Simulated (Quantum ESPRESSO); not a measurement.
## CuO (Tenorite) under changes of volume

One of the cells (10.135 Å³/atom); the others are scaled copies at fixed shape and fractional positions:

```
Cu O
1.0
     2.34185   -1.71130    0.00000
     2.34185    1.71130    0.00000
    -0.85003    0.00000    5.05787
Cu O
2 2
Direct
  0.50000 0.00000 0.50000
  0.00000 0.50000 0.00000
  0.41840 0.58160 0.75000
  0.58160 0.41840 0.25000
```

```yaml
Program: Quantum ESPRESSO 7.5
Functional: LDA
Potentials_or_basis: GBRV 1.5 LDA
Cutoff: 762 eV
Density_cutoff: 6095 eV
k_mesh: 10 × 10 × 5
Occupations: fermi-dirac, width 0.05 eV
Spin: no spin polarisation
```

| volume (Å³/atom) | energy over the lowest point (meV/atom) | pressure (GPa) |
| --- | --- | --- |
| 9.527 | ? | ? |
| 9.730 | 0.00 | -1.2 |
| 9.932 | 3.47 | -5.2 |
| 10.135 | 11.72 | -8.8 |
| 10.338 | 24.23 | -12.0 |
| 10.540 | 40.51 | -14.7 |
| 10.743 | 60.13 | -17.2 |

What does the run at 9.527 Å³/atom give?

Energy over the lowest point 1.91 meV/atom; pressure 3.4 GPa.

Worked out: A Birch-Murnaghan fit of order 3 (a polynomial in V^(-2/3)) to the other rows has its minimum at 9.70 Å³/atom, just outside them, with B0 = V·E''(V) = 208 GPa and B' = 4.7 at fixed shape and positions, which overstates the stiffness. It gives 1.94 meV/atom at 9.527 Å³/atom, against the run's 1.91, and -dE/dV = 3.8 GPa, against 3.4.

Energies are extrapolated to zero smearing.

Caveats: the run has no spin polarisation.

Timing: 7 timed runs behind this (LDA single point; inputs of 4 atoms) needed 2.3 to 3.4 min of wall time each (median 3.1 min), on 2 MPI ranks of Intel Xeon at 2.5 GHz (Skylake/Cascade Lake). Launch command: `OMP_NUM_THREADS=1 mpirun -n 2 pw.x -nk 2 -in pw.in > pw.out`. The hosts were shared, so the times are rough.
